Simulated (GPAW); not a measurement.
## RbMgF3 in GPAW: convergence with plane-wave cutoff (eV)

Crystal: RbMgF3.

```
Rb Mg F
1.0
     4.05693    0.00000    0.00000
     0.00000    4.05693    0.00000
     0.00000    0.00000    4.05693
Rb Mg F
1 1 3
Cartesian
  0.0000 0.0000 0.0000
  2.0285 2.0285 2.0285
  2.0285 2.0285 0.0000
  2.0285 0.0000 2.0285
  0.0000 2.0285 2.0285
```

The cell comes from a database or a generator and needn't be the stable form of this composition.

```yaml
Program: GPAW 26.7.0
Task: convergence study
Functional: PBE
Potentials_or_basis: GPAW PAW data sets (gpaw-data 1.2.1)
Cutoff: 300 eV
Basis: pw
k_mesh: 5 × 5 × 5
Occupations: fermi-dirac, width 0.05 eV
Spin: no spin polarisation
```

These are the settings of the first run; the series varies plane-wave cutoff (eV), with any setting tied to it.

Hardware: 1 thread of Intel(R) Xeon(R) Platinum 8259CL CPU @ 2.50GHz (Skylake/Cascade Lake) (shared host).

```
plane-wave cutoff (eV)  energy less the tightest run, at zero smearing (meV/atom)  pressure (GPa)  gap on the mesh (eV)  SCF cycles  CPU time (s)  peak memory (GiB)
                   300                                                    4633.88         -185.46                 6.878          10            13               0.14
                   350                                                    1862.90          -92.14                 7.300           9            16               0.14
                   400                                                     726.03          -40.70                 7.365           9            13               0.15
                   500                                                     129.99           -2.21                 7.405           9            15               0.16
                   600                                                      79.24            3.87                 7.411          10            21               0.17
                   700                                                      71.41            3.32                 7.409          10            21               0.18
                   800                                                      52.13            2.67                 7.410           9            34               0.19
                  1000                                                      14.59            3.08                 7.415           9            44               0.22
                  1200                                                       0.00            3.77                 7.416           9            61               0.27
```

Against the tightest run, the gap on the mesh stays within 0.01 eV from 600 on. Not settled before the last step: the energy (to 1 meV/atom), the pressure (to 0.1 GPa). The tightest run that finished is the yardstick and may itself not be fully converged.

Caveat, for the tightest run too: an odd mesh through Γ misses points on the zone boundary, where band edges often lie.
